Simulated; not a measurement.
# Te2Mo: random displacements

This session takes Te2Mo and sets out to compute energies and forces of randomly disturbed cells.

Computed with an electronic-structure code (DFT PBEsol, scalar-relativistic, plane waves, PAW, unless a step's input says otherwise).

1 further run of the same task is left out (set aside as unsound or not needed).

## 1. The system as given

It takes space group P6_3/mmc (No. 194, hexagonal). Conventional cell: a = 3.494 Å, b = 3.494 Å, c = 14.009 Å, α = 90.00°, β = 90.00°, γ = 120.00°. Te (site symmetry 3m) has 3 Mo at 2.71 Å as nearest neighbours. Mo (site symmetry -6m2) has 6 Te at 2.71 Å as nearest neighbours.

Coordinates:

```
Te Mo
1.0
     3.49399    0.00000    0.00000
    -1.74700    3.02589    0.00000
     0.00000    0.00000   14.00854
Te Mo
4 2
Direct
  0.33333 0.66667 0.62113
  0.66667 0.33333 0.12113
  0.33333 0.66667 0.87887
  0.66667 0.33333 0.37887
  0.33333 0.66667 0.25000
  0.66667 0.33333 0.75000
```

This cell was relaxed beforehand with the same method: volume 24.68 Å³/atom, gap on the mesh 0.77 eV.

## 2. Zero of energy

The reference gives a free energy of -37402.7172 eV, pressure 0.00 GPa, largest force 0.000 eV/Å and gap on the mesh 0.77 eV. It was computed beforehand with the settings of the runs below.

## 3. The scan: random displacements

All atoms are moved at random with no net shift, in some cells together with a random strain.

## 4. rms move = 0.053 Å

Contents of input.yaml:

```yaml
crystal:
  lattice:
    - [3.2426147447, 0.059970224, -0.0054058125]
    - [-1.5693716348, 2.9629300932, 0.1569961228]
    - [-0.021673629, 0.7143102113, 13.6803209483]
  atoms:
    - { symbol: Te, position: [0.3490761903, 0.673651964, 0.6197109624] }
    - { symbol: Te, position: [0.6510691522, 0.3148212804, 0.1223070374] }
    - { symbol: Te, position: [0.341539373, 0.6767650963, 0.8809426168] }
    - { symbol: Te, position: [0.6559348096, 0.3285173019, 0.3746034719] }
    - { symbol: Mo, position: [0.3450831169, 0.679876686, 0.251883267] }
    - { symbol: Mo, position: [0.6572973579, 0.3263676713, 0.7505526445] }
basis:
  ecutwfc: 420
kpoints:
  mp_grid: { grid: [12, 12, 2] }
hamiltonian:
  xc: pbesol
scf:
  occupations: { method: gaussian, width: 0.05 }
output:
  forces: true
  stress: true
  eigenvalues: true
```

On the command line:

```
$ dft run input.yaml --threads 2 --pin off --max-ram 5120MiB --backend cpu --events-out ev --progress --plain --runs-dir out
```

## 5. At rms move = 0.344 Å

Contents of input.yaml:

```yaml
crystal:
  lattice:
    - [3.4939942427, 0.0, 0.0]
    - [-1.7469971213, 3.0258877748, 0.0]
    - [0.0, 0.0, 14.0085389608]
  atoms:
    - { symbol: Te, position: [0.2130250393, 0.631916991, 0.6237689491] }
    - { symbol: Te, position: [0.6967858373, 0.276975127, 0.1181796214] }
    - { symbol: Te, position: [0.3971311986, 0.7365893276, 0.8612375351] }
    - { symbol: Te, position: [0.6784097277, 0.3115676003, 0.4059650396] }
    - { symbol: Mo, position: [0.2840314778, 0.6733483338, 0.2260510966] }
    - { symbol: Mo, position: [0.7306167192, 0.3696026203, 0.7647977583] }
basis:
  ecutwfc: 420
kpoints:
  mp_grid: { grid: [12, 12, 2] }
hamiltonian:
  xc: pbesol
scf:
  occupations: { method: gaussian, width: 0.05 }
output:
  forces: true
  stress: true
  eigenvalues: true
```

## 6. At rms move = 0.217 Å

Contents of input.yaml:

```yaml
crystal:
  lattice:
    - [3.4939942427, 0.0, 0.0]
    - [-1.7469971213, 3.0258877748, 0.0]
    - [0.0, 0.0, 14.0085389608]
  atoms:
    - { symbol: Te, position: [0.2534853872, 0.6756554969, 0.623408525] }
    - { symbol: Te, position: [0.6887071335, 0.301402919, 0.1167438015] }
    - { symbol: Te, position: [0.3191041688, 0.7124646174, 0.8838551223] }
    - { symbol: Te, position: [0.7251223335, 0.3062230046, 0.3882552503] }
    - { symbol: Mo, position: [0.3468890513, 0.6763734934, 0.2506426721] }
    - { symbol: Mo, position: [0.6666919258, 0.3278804687, 0.7370946287] }
basis:
  ecutwfc: 420
kpoints:
  mp_grid: { grid: [12, 12, 2] }
hamiltonian:
  xc: pbesol
scf:
  occupations: { method: gaussian, width: 0.05 }
output:
  forces: true
  stress: true
  eigenvalues: true
```

(Steps that only read results are left out.)

Q: Predict the outcome of this session.

**Answer**, as computed:

```
      quantity                                     value
costliest cell  885.7 meV/atom at an rms move of 0.344 Å
```

The cost runs from 249.8 to 885.7 meV/atom. Energy over the square of the rms move lies between 5.3 and 107.4 eV/Å² per atom; a harmonic solid under isotropic random moves would keep it roughly constant, while strain and close contacts change it. The gap on the mesh, 0.77 eV at the start, reads zero at rms move = 0.217. These runs have no spin-orbit coupling; with Te it would split and shift bands. Layers here are held mostly by dispersion, which this level lacks, so their spacing and the stiffness across them are unreliable there.

**Sources of the measured values.**

Refinement of the X-ray pair distribution function of a ground, Te-flux-grown powder at 300 K gives a = 3.5186 Å and c = 13.9631 Å [11]. The smallest, indirect gap was measured in three ways on crystals grown by chemical vapour transport: 0.83 ± 0.05 eV from the threshold voltages of ionic-liquid-gated flakes at 270 K, 0.88 ± 0.05 eV from the extrapolated optical absorption edge at room temperature, and 0.96 ± 0.02 eV from tunnelling band onsets at 77 K [3]. The errors stand for band tails, the unknown energy of the phonon involved and sample-to-sample scatter, respectively [3]. Cooling widens the gap, which may explain part of the higher tunnelling value. Ellipsometry on exfoliated multilayers places the A exciton at 1.062 eV [10]; this is a bound state, so it lies below the direct quasiparticle gap. At 1550 nm the refractive index is about 4.84 in-plane and 3.3 out-of-plane [10], the latter being harder to determine by this technique. Photoemission from bulk-like flakes at 30–40 K gives a valence-band splitting at K of 252 meV, larger than in the monolayer and bilayer [8]. The splitting contains both spin-orbit and interlayer coupling, so a scalar-relativistic calculation is no match for it. The hole mass fitted at K along Γ–K is 1.56 m₀, about 2.5 times the value calculated in the same paper [8]; it depends on the fit range and should be used with caution.

Room-temperature Raman spectra of commercial crystals show E₂g² at 26.9, E₁g at 119.6 (edge plane only), A₁g at 173.3 and E₂g¹ at 234.0 cm⁻¹ with 632.8 nm excitation [1]. With 488 nm excitation, A₁g is at 174.47 cm⁻¹ and the high-frequency in-plane mode, there labelled E₂g², at 235.80 cm⁻¹ [2]; the two sets thus differ by 1–2 cm⁻¹. Bands at 143.3, 183.4, 201.7 and 207.4 cm⁻¹ are assigned to second-order processes at M [1] and are not zone-centre frequencies. The silent bulk modes B₂g (40.3 cm⁻¹), E₂u (117.2 cm⁻¹) and B₁u (168.9 cm⁻¹) are derived from a force-constant fit to N-layer Raman data [4]. The infrared-active E₁u mode appears at 235 cm⁻¹ in absorption spectra taken under pressure [5]. Resistivity indicates metallization at 15 GPa [6]. Muon spin rotation finds a local field that saturates at 200 mT at low temperature, read as long-range magnetic order below about 40 K [11]. A later study concludes that the host has no intrinsic magnetic order and that the signal comes from a magnetic muonium state [7]; on that reading the field does not describe the undisturbed crystal. In a few-layer film on sapphire with Te:Mo = 1.91, the Mo 3d₅/₂ and 3d₃/₂ binding energies are 227.8 and 230.9 eV, and those of Te 3d₅/₂ and 3d₃/₂ are 572.4 and 582.8 eV [9]. The separation of the two 3d₅/₂ levels, 344.7 eV [9], does not depend on the energy reference and is the safer quantity to compare.

Sources

[1] "Polarization analysis of first- and second-order Raman scattering from MoTe$_2$ single crystal" (2016, arXiv:1612.06218)
[2] "MBE growth of 2H-MoTe2 and 1T'-MoTe2 on 3D substrates" (2017, arXiv:1705.00651)
[3] "Surface transport and band gap structure of exfoliated 2H-MoTe$_2$ crystals" (2014, arXiv:1407.1219)
[4] "Unified description of the optical phonon modes in $N$-layer MoTe$_2$" (2015, arXiv:1509.02823)
[5] "Broadband infrared study of pressure-tunable Fano resonance and metallization transition in 2H-MoTe2" (2022, doi:10.1038/s41598-022-22089-0)
[6] "Superconductivity in Weyl Semimetal Candidate MoTe2" (2015, arXiv:1508.03502)
[7] "Hydrogen-impurity induced unconventional magnetism in semiconducting molybdenum ditelluride" (2022, arXiv:2206.03051)
[8] "Direct Measurement of the Electronic Structure and band gap nature of atomic-layer-thick 2H-MoTe2" (2020, arXiv:2001.05894)
[9] "Structural and Electrical Properties of MoTe$_2$ and MoSe$_2$ Grown by Molecular Beam Epitaxy" (2016, arXiv:1603.02656)
[10] "Optical Constants of Several Multilayer Transition Metal Dichalcogenides Measured by Spectroscopic Ellipsometry in the 300–1700 nm Range: High Index, Anisotropy, and Hyperbolicity" (2022, doi:10.1021/acsphotonics.2c00433)
[11] "Magnetism in Semiconducting Molybdenum Dichalcogenides" (2017, arXiv:1711.05392)

Cost: 5 of the runs behind this (inputs of 6 atoms) took 29 s to 1.8 min of wall time each (median 80 s), on 2 threads of Intel Xeon at 2.5 GHz (Skylake/Cascade Lake). The machines were shared, and the program was a development build.
